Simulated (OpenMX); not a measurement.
HgS (Metacinnabar) in OpenMX: convergence with ElectronicTemperature

Crystal: HgS (Metacinnabar).

```xyz
2
Lattice="0.0000 2.9259 2.9259 2.9259 0.0000 2.9259 2.9259 2.9259 0.0000" Properties=species:S:1:pos:R:3 pbc="T T T"
Hg    0.0000   -0.0138    0.0120
S     4.3814    4.3891    4.3936
```

The cell isn't the ideal one: atoms moved at random, drawn with an rms of 0.02 Å.

```yaml
Program: OpenMX 3.8.5
Task: convergence study
Functional: PBE
Potentials_or_basis: OpenMX 2013 PBE set, Hg8.0-s3p2d2, S7.0-s2p2d1, grid cutoff 500 Ry
k_mesh: 7 × 7 × 7
Occupations: fermi-dirac, width 0.25852 eV
Spin: no spin polarisation
```

These are the settings of the first run; the series varies ElectronicTemperature, with any setting tied to it.

Hardware: 1 thread of Arm Neoverse V2, with other jobs on the host.

The values tried are 3000 K, 2000 K, 1200 K, 800 K, 500 K, 300 K, 150 K, 75 K, loosest first. From which on does the energy stay within 1 meV/atom of the tightest run that finished?

From 2000 K on.

| ElectronicTemperature | energy less the tightest run, at zero smearing (meV/atom) | pressure (GPa) | SCF cycles | CPU time (s) | peak memory (GiB) |
| --- | --- | --- | --- | --- | --- |
| 3000 K | 2.03 | 7.02 | 17 | 68 | 0.9 |
| 2000 K | -0.15 | 6.96 | 17 | 69 | 0.9 |
| 1200 K | -0.20 | 6.95 | 17 | 68 | 0.9 |
| 800 K | -0.11 | 6.95 | 17 | 68 | 0.9 |
| 500 K | -0.08 | 6.95 | 17 | 69 | 0.9 |
| 300 K | -0.05 | 6.95 | 17 | 68 | 0.9 |
| 150 K | -0.02 | 6.95 | 17 | 68 | 0.9 |
| 75 K | 0.00 | 6.95 | 17 | 68 | 0.9 |

Against the tightest run, the pressure stays within 0.1 GPa from 3000 K on. The tightest run that finished is the yardstick and may itself not be fully converged.

Caveat, for the tightest run too: the basis of atomic orbitals isn't converged, which shifts pressures, moduli and gaps. Spin-orbit coupling is left out, which matters for the levels of Hg.
